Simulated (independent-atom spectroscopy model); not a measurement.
## RbNaO: neutron scattering length density

Material: RbNaO, density 3.881 g/cm³ (from a DFT-relaxed cell). Calculated from tabulated bound coherent scattering lengths (real part) and cross sections, with absorption scaled as 1/v; nuclear scattering only.

Wavelength 1 Å.

```
Scattering length density                                : 3.10 × 10⁻⁶ Å⁻²
Critical q                                               : 0.0125 Å⁻¹
Absorption coefficient                                   : 0.00950 cm⁻¹
Incoherent coefficient                                   : 0.0398 cm⁻¹
N × coherent cross section (no crystal structure)        : 0.229 cm⁻¹
1/e length, absorption and incoherent                    : 203 mm
X-ray scattering length density at Cu Kα (rₑNΣf₁, Henke) : 29.5 × 10⁻⁶ Å⁻²
```
